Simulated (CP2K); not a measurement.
Crystal: LaMg.

```
CELL_PARAMETERS angstrom
3.96500 0.00000 0.00000
0.00000 3.96500 0.00000
0.00000 0.00000 3.96500
ATOMIC_POSITIONS crystal
La 0.50000 0.50000 0.50000
Mg 0.00000 0.00000 0.00000
```

Program: CP2K 2026.2. Alike in all runs: task atomic charges; potentials or basis GTH_POTENTIALS La GTH-PBE-q11; POTENTIAL_UZH Mg GTH-PBE-q10; TZVP-MOLOPT-SR-GTH, TZVP-MOLOPT-PBE-GTH basis; no spin polarisation; cell as given; k mesh 7 × 7 × 7; smearing fermi-dirac 0.05 eV.

Order these runs on this cell by their pressure, lowest first.
A. level RPBE
B. level HLE16
C. level PBEsol
D. level TASK

B (-6.5 GPa), C (-0.3 GPa), A (2.4 GPa), D (5.6 GPa).

Caveats: the potentials were made for another functional, which shifts forces and pressure; the basis of atomic orbitals isn't converged, which shifts pressures, moduli and gaps; the potentials were made for a functional far from this one (some runs).

Run times: 4 timed runs behind this (inputs of 2 atoms) took 34 s to 1.9 min of wall time each, on one thread of AMD EPYC 9R45 (Zen 5). Launch command: `OMP_NUM_THREADS=1 cp2k.psmp -i lamg_charges.inp -o lamg_charges.out`. The hosts were shared with other jobs.
